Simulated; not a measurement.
InBi:

```xyz
4
Lattice="4.9589 0.0000 0.0000 0.0000 4.9589 0.0000 0.0000 0.0000 4.8396" Properties=species:S:1:pos:R:3 pbc="T T T"
Bi    2.4794    0.0000    2.9434
Bi    0.0000    2.4794    1.8962
In    2.4794    2.4794    0.0000
In    0.0000    0.0000    0.0000
```

Base run:

```yaml
Program: an electronic-structure code
Functional: LDA
Potentials_or_basis: built-in PAW
Cutoff: "420 eV (not typed: the program's choice for these potentials)"
k_mesh: 6 × 6 × 6
Occupations: fermi-dirac, width 0.05 eV
Spin: no spin polarisation
```

Its results: band gap on the k mesh none (metal or under the smearing width); pressure -2.3 GPa; largest force 0.107 eV/Å.

Q: After a change of settings the same cell gave: band gap on the k mesh none (metal or under the smearing width); pressure -0.8 GPa; largest force 0.024 eV/Å. Which change was it?
A. functional from LDA to PBE; occupations from fermi-dirac, width 0.05 eV to gaussian, width 0.011 eV
B. functional from LDA to PBE
C. functional from LDA to PBEsol

A: C.

PBEsol binds less tightly than LDA, so the same cell stands under more pressure.

Caveats: spin-orbit coupling is left out, which moves the levels of the heavy elements; the PAW data sets come from PBE, with cores solved anew for the run's functional, which leaves a small shift of forces and pressure.

Wall time of the runs with 4 atoms in the input: PBE single point, 1.2 s; LDA band structure, 3.3 s; PBE band structure, 3.4 s; PBEsol band structure, 3.5 s; LDA band structure with spin-orbit coupling, 40 s. They ran on 2 threads of AMD EPYC 9R45 (Zen 5). The times give a sense of scale, and aren't a controlled comparison. The hosts were shared with other jobs. The program was a development build.
